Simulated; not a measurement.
Write a Python script for the DFT code, driven from Python that makes a surface slab of LaHg, space group Pm-3m. Use (first run): PBEsol, PAW, cutoff 517 eV, 4×4×1 k-points, cold smearing of 0.1 eV.

`lahg.cif`
```cif
data_LaHg
_cell_length_a 3.864000
_cell_length_b 3.864000
_cell_length_c 3.864000
_cell_angle_alpha 90.00000
_cell_angle_beta 90.00000
_cell_angle_gamma 90.00000
_symmetry_space_group_name_H-M 'P 1'
_symmetry_Int_Tables_number 1
loop_
_symmetry_equiv_pos_as_xyz
'x, y, z'
loop_
_atom_site_label
_atom_site_type_symbol
_atom_site_fract_x
_atom_site_fract_y
_atom_site_fract_z
La1 La    0.500000    0.500000    0.500000
Hg2 Hg    0.000000    0.000000    0.000000
```

Script `slab_lahg.py`:
```python
"""Cutting and solving a surface of LaHg."""

import warnings

import dft as az
from ase.build import surface
from ase.io import read
import numpy as np

warnings.simplefilter("ignore", az.DeckWarning)

atoms = read("lahg.cif")
# Miller indices count the vectors of the cell as typed
slab = surface(atoms, (1, 1, 1), 5, vacuum=7.0)
slab.pbc = True

print(slab.get_chemical_formula(), "area {:.3f} A^2, cell height {:.2f} A".format(np.linalg.norm(np.cross(slab.cell[0], slab.cell[1])), slab.cell[2, 2]))


def prepared(structure):
    return (
        az.Crystal.from_ase(structure).calculation()
        .functional("PBEsol")
        .occupations(az.OccupationsMethod.COLD)
        .basis(38 * az.Ry)
    )


base = prepared(slab).kpoints(4, 4, 1).electric_field(axis=3, dipole_correction=True).potential().forces()
outcome = base.run(threads=1, backend="cpu")
summary = outcome.report

print(f"slab free energy {summary['free_energy_ev']:.4f} eV, Fermi level {summary['fermi_energy_ev']:.3f} eV")
for key, value in summary["work_function"].items():
    if isinstance(value, float):
        print(f"{key:34s} {value:12.5f}")

# two faces, so half the excess energy for each
bulk = prepared(atoms).kpoints(6, 6, 6).run(threads=1, backend="cpu").report
excess = summary["free_energy_ev"] - bulk["free_energy_ev"] * len(slab) / len(atoms)
area = np.linalg.norm(np.cross(slab.cell[0], slab.cell[1]))
print(f"mean surface energy {excess / (2 * area) * 16.02177:.3f} J/m^2 ({1000 * excess / (2 * area):.1f} meV/A^2)")

print("z (A) and force along z (eV/A)")
for site, force in sorted(zip(outcome.lattice.sites, summary["forces_ev_ang"]), key=lambda pair: pair[0].position_ang[2]):
    print(f"{site.symbol:3s} {site.position_ang[2]:8.3f} {force[2]:9.4f}")
```

```console
$ python slab_lahg.py
Hg5La5 area 25.860 A^2, cell height 24.04 A
RunWarning: efield: at this solve's end the planar-averaged density reaches 4.56e-5 e/Å³ inside the ramp window [0.9084, 0.0916] (bound 1e-5 e/Å³); the window's nearer edge stands 4.80 Å from this solve's nearest atom along the axis. Its work functions, free energy, forces, stress, dipole, levels and responses can be [...]
RunWarning: The output density's exchange-correlation potential varies sharply where the density is thin. Do not read a vacuum level from v_tot or v_xc, or from such a field of the output density. On a cell that repeats whose density bears no net charge and no dipole along the vacuum's axis use v_es (v_loc + v_h of [...]
slab free energy -99148.6018 eV, Fermi level 4.622 eV
ramp_position                           0.95000
ramp_width                              0.10000
amplitude_v_ang                         0.00000
dipole_field_v_ang                      0.05931
dipole_moment_e_ang                     0.20376
phi_plus_ev                             2.42596
phi_minus_ev                            3.85255
vacuum_level_plus_ev                    7.04841
vacuum_level_minus_ev                   8.47500
flatness_plus_ev_ang                    0.00578
flatness_minus_ev_ang                   0.00100
ramp_density_extremum_e_ang3            0.00005
ramp_density_minimum_e_ang3             0.00000
ramp_density_bound_e_ang3               0.00001
ramp_density_effective_e_ang3           0.00005
plane_spacing_ang                       0.13355
mean surface energy 1.035 J/m^2 (64.6 meV/A^2)
z (A) and force along z (eV/A)
Hg     7.000    0.3415
La     8.115    0.2043
Hg     9.231   -0.1861
La    10.346    0.0607
Hg    11.462   -0.1282
La    12.577   -0.0209
Hg    13.693    0.1599
La    14.808   -0.0458
Hg    15.924    0.2679
La    17.039   -0.6533
```
(Warnings from the package without file and line, shortened.)

Total energies depend on the potentials; only differences at equal settings carry meaning. A total without «per atom» is that of the whole cell that was run. The density doesn't vanish in the vacuum (a short gap or a low cutoff), which blurs the vacuum level. For a metal this k-point mesh is coarse: on a finer one energies can move by several to tens of meV an atom and pressures by half a GPa or more, differences at one mesh by less. An absolute Fermi energy rests on an arbitrary zero of the periodic potential and has no direct meaning. Spin-orbit coupling, which matters for elements this heavy, is left out. The starting cell is as deposited in a crystallographic database; the results hold for this polymorph, which needn't be the stable one. The slab is thin and cut from the structure as given; a cut can leave two unlike or polar faces, and the surface energy is then their mean. Miller indices refer to the vectors of the cell as typed, and the lattice isn't relaxed for this functional, so relaxation and surface energy can hold strain. The script silences the warnings on its input, which a real study should read. Timing: 60 s on 1 thread of Arm Neoverse V2, with other jobs on the host, peak memory 1.1 GiB.
